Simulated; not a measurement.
# TiAu: LDA, GGA and meta-GGA on one cell

Aim: hold the geometry of TiAu and change the functional (LDA, PBEsol, r²SCAN), with LAPW and PAW, to see how pressure and electronic structure move. Some runs scale the volume too.

Computed with an electronic-structure code (DFT, scalar-relativistic, functionals as named in each step, unless a step's input says otherwise).

## (1) Starting point

The structure is cubic, space group Pm-3m (No. 221). The conventional cell has a = 3.254 Å, b = 3.254 Å, c = 3.254 Å, α = 90.00°, β = 90.00°, γ = 90.00°. Ti (site symmetry m-3m) is surrounded by 8 Au at 2.82 Å. Au (site symmetry m-3m) has 8 Ti at 2.82 Å as nearest neighbours.

Coordinates:

```
Ti Au
1.0
     3.25400    0.00000    0.00000
     0.00000    3.25400    0.00000
     0.00000    0.00000    3.25400
Ti Au
1 1
Direct
  0.50000 0.50000 0.50000
  0.00000 0.00000 0.00000
```

Atoms are numbered in the order of the input: Ti1, Au2.

## (2) LDA, LAPW

The input, input.yaml:

```yaml
crystal:
  lattice:
    - [3.254, 0.0, 0.0]
    - [0.0, 3.254, 0.0]
    - [0.0, 0.0, 3.254]
  atoms:
    - { symbol: Ti, position: [0.5, 0.5, 0.5] }
    - { symbol: Au, position: [0.0, 0.0, 0.0] }
kpoints:
  mp_grid: { grid: [10, 10, 10] }
  band_path:
    path:
      - [0.0, 0.0, 0.0]
      - [0.0, 0.5, 0.0]
      - [0.5, 0.5, 0.0]
      - [0.0, 0.0, 0.0]
      - [0.5, 0.5, 0.5]
      - [0.0, 0.5, 0.0]
      - [0.5, 0.5, 0.5]
      - [0.5, 0.5, 0.0]
    npoints: 5
scf:
  occupations: { method: fermi_dirac, width: 0.08 }
hamiltonian:
  xc: lda
  pseudopotentials: { kind: all_electron, lapw: { basis_error: 0.001 } }
output:
  forces: true
  stress: true
  eigenvalues: true
```

The run is started by

```bash
$ dft run input.yaml --threads 1 --pin off --max-ram 2048MiB --backend cpu --events-out ev --progress --plain --runs-dir out
```

The program printed (excerpt; [...] marks lines left out):

```text
LAPW: plane waves up to 8.006 Å⁻¹, error target 1.0e-3 eV per atom; small_component_spin mean_spin; Ti in spheres of 1.366 Å, 12 of its electrons in bands, Dirac shells []; Au in spheres of 1.452 Å, 43 of its electrons in bands, Dirac shells []
[...]
Pseudopotentials: kind: all_electron
Pseudopotential: Ti, LAPW, valence charge 12, Koelling and Harmon's equation, gaussian nucleus
Pseudopotential: Au, LAPW, valence charge 43, Koelling and Harmon's equation, gaussian nucleus
Functional definition: SPW92
[...]
Crystal: 2 atoms, lattice volume = 34.455 Å³
Basis set: ecut = 244.1803636991826 eV, 305 PW (Γ), exchange–correlation at level 2
Bands: 33, of which v1, the nominal top of the filled ones, is band 28 counted from 1 (27 counted from 0)
Symmetry: 48 space group operations
Space group: Pm-3m (ITA 221), of the structure as read, at distance tolerance 3.3e-5 Å
k-points: 56 of 1000
[...]
SCF iter   1: F=—  HF=-540126.800088 eV  |F-HF|=—  |Δ(HF+E_count)|=         —  Δρ=4.68e-2  dr2=1.11e0  ethr=2.01e-3  ⟨swp⟩=2.0  Hψ=11933  notcnv=0
[...]
the basis was enlarged: its passes take 224.4 KiB over the memory plan, 1 of 1 planned eigensolver slots
[...]
SCF iter  10: F=-540125.450831 eV  HF=-540125.450831 eV  |F-HF|=3.57e-8  |Δ(HF+E_count)|=   7.18e-8  Δρ=3.84e-6  dr2=2.17e-9  ethr=6.13e-10  ⟨swp⟩=2.0  Hψ=5589  notcnv=0
[...]
NSCF: frozen V_eff on 36 k-points
SCF converged after 10 iterations
Free energy (F): -540125.450831 eV
[...]
E sigma→0 (E₀):  -540125.414591 eV
Entropy (-TS):   -0.072479 eV (-36.239 meV/atom)
Fermi energy:    19.446790 eV
[...]
--- Forces (eV/Å), atoms counted from 1 ---
  atom   1  Ti    -0.00000000    -0.00000000     0.00000000
  atom   2  Au    -0.00000000    -0.00000000    -0.00000000
[...]
--- Stress (GPa, compression-positive) ---
       -8.955620      -0.000000       0.000000
       -0.000000      -8.955620       0.000000
        0.000000       0.000000      -8.955620
  P = ⅓ Tr σ = -8.9556 GPa (-89.556 kbar)
--- Band table (eV; the first three rows and the last of 56) ---
[...]
```

Wall time 12 s (1 thread, shared host).

Read from it: pressure -8.96 GPa; no gap.

## (3) LDA, PAW

Changes to input.yaml since step 2:

```diff
@@ -25,3 +25,3 @@
   xc: lda
-  pseudopotentials: { kind: all_electron, lapw: { basis_error: 0.001 } }
+  pseudopotentials: { kind: paw }
 output:
@@ -30 +30,2 @@
   eigenvalues: true
+  efg: { contact_densities: true }
```

The run is started by

```bash
$ dft run input.yaml --threads 1 --pin off --max-ram 2048MiB --backend cpu --events-out ev --progress --plain --runs-dir out
```

The program printed (excerpt; [...] marks lines left out):

```text
Au: output.efg is read without spin–orbit coupling, which moves field gradients at and beside such atoms by some per cent and up to a factor of two; PAW files take it under magnetization.noncollinear and magnetization.spin_orbit
[...]
Pseudopotentials: kind: paw
Pseudopotential: Ti, paw, valence charge 12, recommended cutoff 420 eV (normal)
Pseudopotential: Au, paw, valence charge 19, recommended cutoff 420 eV (normal)
Functional definition: SPW92
[...]
Crystal: 2 atoms, lattice volume = 34.455 Å³
Basis set: ecut = 420 eV, 691 PW (Γ)
Bands: 20, of which v1, the nominal top of the filled ones, is band 16 counted from 1 (15 counted from 0)
Symmetry: 48 space group operations
Space group: Pm-3m (ITA 221), of the structure as read, at distance tolerance 3.3e-5 Å
k-points: 56 of 1000
[...]
  atom   2  Au    -0.00000000     0.00000000     0.00000000
[...]
--- Stress (GPa, compression-positive) ---
       -8.956234       0.000000       0.000000
        0.000000      -8.956234       0.000000
        0.000000       0.000000      -8.956234
  P = ⅓ Tr σ = -8.9562 GPa (-89.562 kbar)
--- PAW observables at the nuclei: V_zz in 10²¹ V/m², potentials from the cell's mean, atoms counted from 1 ---
  atom   1  Ti V_zz =    -0.000000   η = 0.0000   by run symmetry: forbidden
            electrostatic potential = -2536.151216 V   contact ρ = 56419.473634 e/Å³
  atom   2  Au V_zz =    -0.000000   η = 0.0000   by run symmetry: forbidden
            electrostatic potential = -16457.132654 V   contact ρ = 13029078.071717 e/Å³
--- Band table (eV; the first three rows and the last of 56) ---
  k-point 0: bands = ["-89.3541", "-40.6282", "-40.6282", "-40.6282", "-39.8810", "-16.3651", "-16.3651", "-16.3651", "8.3286", "10.7999", "10.7999", "12.6572", "12.6572", "12.6572", "17.2659", "17.2659", "18.9257", "18.9257", "18.9257", "23.6958"]
[...]
```

Wall time 3.2 s (1 thread, shared host).

This run gives: pressure -8.96 GPa; no gap.

## (4) LDA, LAPW, volume × 1.04

The input, input.yaml:

```yaml
crystal:
  lattice:
    - [3.2968207, 0.0, 0.0]
    - [0.0, 3.2968207, 0.0]
    - [0.0, 0.0, 3.2968207]
  atoms:
    - { symbol: Ti, position: [0.5, 0.5, 0.5] }
    - { symbol: Au, position: [0.0, 0.0, 0.0] }
kpoints:
  mp_grid: { grid: [10, 10, 10] }
scf:
  occupations: { method: fermi_dirac, width: 0.08 }
hamiltonian:
  xc: lda
  pseudopotentials: { kind: all_electron, lapw: { basis_error: 0.001 } }
output:
  forces: true
  stress: true
  eigenvalues: true
```

The run is started by

```bash
$ dft run input.yaml --threads 1 --pin off --max-ram 2048MiB --backend cpu --events-out ev --progress --plain --runs-dir out
```

The program printed (excerpt; [...] marks lines left out):

```text
LAPW: plane waves up to 7.893 Å⁻¹, error target 1.0e-3 eV per atom; small_component_spin mean_spin; Ti in spheres of 1.385 Å, 12 of its electrons in bands, Dirac shells []; Au in spheres of 1.470 Å, 43 of its electrons in bands, Dirac shells []
[...]
Pseudopotentials: kind: all_electron
Pseudopotential: Ti, LAPW, valence charge 12, Koelling and Harmon's equation, gaussian nucleus
Pseudopotential: Au, LAPW, valence charge 43, Koelling and Harmon's equation, gaussian nucleus
Functional definition: SPW92
[...]
Crystal: 2 atoms, lattice volume = 35.833 Å³
Basis set: ecut = 237.35002324815883 eV, 305 PW (Γ), exchange–correlation at level 2
Bands: 33, of which v1, the nominal top of the filled ones, is band 28 counted from 1 (27 counted from 0)
Symmetry: 48 space group operations
Space group: Pm-3m (ITA 221), of the structure as read, at distance tolerance 3.3e-5 Å
k-points: 56 of 1000
[...]
the basis was enlarged: its passes take 165.0 KiB over the memory plan, 1 of 1 planned eigensolver slots
[...]
SCF iter  10: F=-540125.353516 eV  HF=-540125.353516 eV  |F-HF|=1.28e-8  |Δ(HF+E_count)|=   8.57e-8  Δρ=3.98e-6  dr2=7.21e-9  ethr=6.58e-10  ⟨swp⟩=2.0  Hψ=5591  notcnv=0
[...]
SCF converged after 10 iterations
Free energy (F): -540125.353516 eV
[...]
E sigma→0 (E₀):  -540125.315602 eV
Entropy (-TS):   -0.075828 eV (-37.914 meV/atom)
Fermi energy:    18.523383 eV
[...]
--- Forces (eV/Å), atoms counted from 1 ---
  atom   1  Ti    -0.00000000     0.00000000    -0.00000000
  atom   2  Au    -0.00000000     0.00000000     0.00000000
[...]
--- Stress (GPa, compression-positive) ---
      -13.475419       0.000000       0.000000
        0.000000     -13.475419       0.000000
        0.000000       0.000000     -13.475419
  P = ⅓ Tr σ = -13.4754 GPa (-134.754 kbar)
--- Band table (eV; the first three rows and the last of 56) ---
[...]
```

Run time: 11 s. Hardware: 1 thread, shared host.

Result: pressure -13.48 GPa; no gap.

## (5) LDA, PAW, volume × 1.04

Changes to input.yaml since step 4:

```diff
@@ -14,3 +14,3 @@
   xc: lda
-  pseudopotentials: { kind: all_electron, lapw: { basis_error: 0.001 } }
+  pseudopotentials: { kind: paw }
 output:
@@ -19 +19,2 @@
   eigenvalues: true
+  efg: { contact_densities: true }
```

The run is started by

```bash
$ dft run input.yaml --threads 1 --pin off --max-ram 2048MiB --backend cpu --events-out ev --progress --plain --runs-dir out
```

The program printed (excerpt; [...] marks lines left out):

```text
Au: output.efg is read without spin–orbit coupling, which moves field gradients at and beside such atoms by some per cent and up to a factor of two; PAW files take it under magnetization.noncollinear and magnetization.spin_orbit
[...]
Pseudopotentials: kind: paw
Pseudopotential: Ti, paw, valence charge 12, recommended cutoff 420 eV (normal)
Pseudopotential: Au, paw, valence charge 19, recommended cutoff 420 eV (normal)
Functional definition: SPW92
[...]
Crystal: 2 atoms, lattice volume = 35.833 Å³
Basis set: ecut = 420 eV, 739 PW (Γ)
Bands: 20, of which v1, the nominal top of the filled ones, is band 16 counted from 1 (15 counted from 0)
Symmetry: 48 space group operations
Space group: Pm-3m (ITA 221), of the structure as read, at distance tolerance 3.3e-5 Å
k-points: 56 of 1000
[...]
  atom   2  Au    -0.00000000    -0.00000000     0.00000000
[...]
--- Stress (GPa, compression-positive) ---
      -13.473087       0.000000       0.000000
        0.000000     -13.473087      -0.000000
        0.000000      -0.000000     -13.473087
  P = ⅓ Tr σ = -13.4731 GPa (-134.731 kbar)
--- PAW observables at the nuclei: V_zz in 10²¹ V/m², potentials from the cell's mean, atoms counted from 1 ---
  atom   1  Ti V_zz =    +0.000000   η = 0.0000   by run symmetry: forbidden
            electrostatic potential = -2535.102900 V   contact ρ = 56419.065274 e/Å³
  atom   2  Au V_zz =    -0.000000   η = 0.0000   by run symmetry: forbidden
            electrostatic potential = -16456.302137 V   contact ρ = 13029057.918932 e/Å³
--- Band table (eV; the first three rows and the last of 56) ---
  k-point 0: bands = ["-90.0556", "-41.3276", "-41.3276", "-41.3276", "-40.7771", "-17.2600", "-17.2600", "-17.2600", "7.7586", "10.2323", "10.2323", "11.9563", "11.9563", "11.9563", "16.4131", "16.4131", "17.9839", "17.9839", "17.9839", "22.6988"]
[...]
```

It took 2.6 s on 1 thread, shared host.

In short: pressure -13.47 GPa; no gap.

(Continued in part 2 of 2.)
